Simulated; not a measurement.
The system is HCl.

```
CELL_PARAMETERS angstrom
0.00000 2.67500 2.85500
2.51500 0.00000 2.85500
2.51500 2.67500 0.00000
ATOMIC_POSITIONS crystal
Cl 0.50000 0.50000 0.50000
H 0.00000 0.00000 0.00000
```

Base run:

```yaml
Program: an electronic-structure code
Functional: HSE06 form with a typed share of exact exchange
Potentials_or_basis: built-in PAW
Cutoff: "420 eV (not typed: the program's choice for these potentials)"
k_mesh: 5 × 5 × 5
Occupations: fermi-dirac, width 0.05 eV
Spin: no spin polarisation
```

Its results: band gap on the k mesh 0.82 eV, direct; pressure -10.7 GPa.

Q: The run is repeated on the same cell with these changes: screening (1/å) from 0.1 to 0.2. What comes out?

A: Band gap on the k mesh 0.58 eV, direct; pressure -10.6 GPa.

Caveats: odd divisions of the mesh miss points on the zone boundary, where band edges often lie, so the gap on the mesh can be too wide; the PAW data sets come from PBE, with cores solved anew for the run's functional, which leaves a small shift of forces and pressure; the thresholds are loose for stress.

A k mesh can miss the band edges.

Timing: of two timed runs behind this (inputs of 2 atoms), the shorter took 20 s of wall time and the longer 21 s, on 2 threads of Intel Xeon Platinum 8259CL (Skylake/Cascade Lake). The hosts were shared with other jobs. The program was a development build.
